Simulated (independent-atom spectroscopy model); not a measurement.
VCoSi: photoelectron survey

Material: VCoSi, density 6.242 g/cm³ (from a cell in the Crystallography Open Database). Peak areas are calculated for a homogeneous solid (computed cross sections, dipole angular factors, TPP-2M paths, tabulated binding energies of the elements, no chemical shifts). The TPP-2M gap parameter is set to 0, which shortens the paths if the solid is an insulator. At this photon energy non-dipole terms are ignored and TPP-2M is extrapolated. Listed are full shells bound by more than 14 eV, with kinetic energy above 150 eV and area above 1 % of the strongest (a doublet is listed only if both partners pass the cuts on binding and kinetic energy, and then whole if its stronger partner passes 1 %); Auger lines and the 2s levels of N, O and F are left out, and shallow levels are bands in real solids.

Conditions: photon energy 2984.3 eV, 90° between source and analyser.

```tsv
binding energy (eV)	assignment	relative intensity
37.2	V 3p	7.7
58.9	Co 3p3/2	11.2
59.9	Co 3p1/2	5.9
66.3	V 3s	8.2
99.2	Si 2p3/2	2.6
99.8	Si 2p1/2	1.4
101.0	Co 3s	13.1
149.7	Si 2s	11.7
512.1	V 2p3/2	38.6
519.8	V 2p1/2	20.1
626.7	V 2s	49.2
778.1	Co 2p3/2	78.0
793.2	Co 2p1/2	40.8
925.1	Co 2s	66.8
1839.0	Si 1s	100.0
```

Task: How do the shares of the listed intensity compare with the atomic fractions?

Result: Co: 47.4 % of the intensity, 33.3 % of the atoms; V: 27.2 % of the intensity, 33.3 % of the atoms; Si: 25.4 % of the intensity, 33.3 % of the atoms. Subshell cross sections and mean free paths differ from peak to peak.
